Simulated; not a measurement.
Gradients around a point defect in KCl with a K vacancy

Defect: a K vacancy, cell charge -1, 31 atoms; a supercell of KCl (CsCl type, Pm-3m) built from a computed structure from the Materials Project (it need not be an observed phase), with all atoms left at the host's positions.

```
CELL_PARAMETERS angstrom
0.00000 7.67839 7.67839
7.67839 0.00000 7.67839
7.67839 7.67839 0.00000
ATOMIC_POSITIONS crystal
K 0.50000 0.00000 0.00000
K 0.00000 0.50000 0.00000
K 0.00000 0.00000 0.50000
K 0.25000 0.25000 0.25000
K 0.50000 0.50000 0.00000
K 0.50000 0.00000 0.50000
K 0.75000 0.25000 0.25000
K 0.00000 0.50000 0.50000
K 0.25000 0.75000 0.25000
K 0.25000 0.25000 0.75000
K 0.50000 0.50000 0.50000
K 0.75000 0.75000 0.25000
K 0.75000 0.25000 0.75000
K 0.25000 0.75000 0.75000
K 0.75000 0.75000 0.75000
Cl 0.12500 0.12500 0.12500
Cl 0.62500 0.12500 0.12500
Cl 0.12500 0.62500 0.12500
Cl 0.12500 0.12500 0.62500
Cl 0.37500 0.37500 0.37500
Cl 0.62500 0.62500 0.12500
Cl 0.62500 0.12500 0.62500
Cl 0.87500 0.37500 0.37500
Cl 0.12500 0.62500 0.62500
Cl 0.37500 0.87500 0.37500
Cl 0.37500 0.37500 0.87500
Cl 0.62500 0.62500 0.62500
Cl 0.87500 0.87500 0.37500
Cl 0.87500 0.37500 0.87500
Cl 0.37500 0.87500 0.87500
Cl 0.87500 0.87500 0.87500
```

Atom numbers follow the list; atoms alike are taken as one site, whose name carries the number of the first.

The vacancy sits at fractional position (0.0000, 0.0000, 0.0000).

Method: Kohn–Sham DFT, PBE, plane waves and PAW, scalar-relativistic, 420 eV cutoff, Γ-centred 2×2×2 k-points, Fermi–Dirac smearing 0.01 eV, cell charge -1.

Conventions: |V_zz| ≥ |V_yy| ≥ |V_xx|, η = (V_xx − V_yy)/V_zz, C_Q = eQV_zz/h.

Moments used: Q(35Cl) = -81.12 mb; Q(39K) = 60.30 mb.

Task: What gradients do the nuclei at and around the defect feel?

Result: The run is not spin-polarised.

| site | atoms alike | distance (Å) | V_zz (10²¹ V/m²) | η | C_Q (MHz) |
| --- | --- | --- | --- | --- | --- |
| Cl16 | 8 | 3.32 | -1.79 | 0.00 | 3.51 |
| K7 | 6 | 3.84 | -0.45 | 0.00 | -0.657 |
| K1 | 6 | 5.43 | 0.33 | 0.84 | 0.484 |
| Cl20 | 8 | 6.37 | 0.092 | 0.00 | -0.181 |
| K4 | 2 | 6.65 | 0.00 | – | 0 |
| K11 | 1 | 7.68 | 0.00 | – | 0 |

In the pure host every site is cubic and has no gradient, so all of these come from the defect and its images.

The defect repeats with the cell of 31 atoms, so it feels its images. K1, Cl20, K4 and K11 lie about as near to a second image as to the first, so V_zz and η there (zeros too) aren't those beside a lone defect. A uniform background compensates the cell's charge. The neighbours have not yet relaxed around the defect (largest force 0.38 eV/Å), and relaxing can change the values around it severalfold.

Cost: the run behind this (31 atoms in its input) took 48 s of wall time on one thread of Arm Neoverse V1, with a peak memory of 1.2 GiB. Command: `dft run input.yaml --threads 1 --pin off --max-ram 3072MiB --backend cpu --events-out ev --progress --plain --runs-dir out`. The machine was shared with other jobs. The program was a development build.
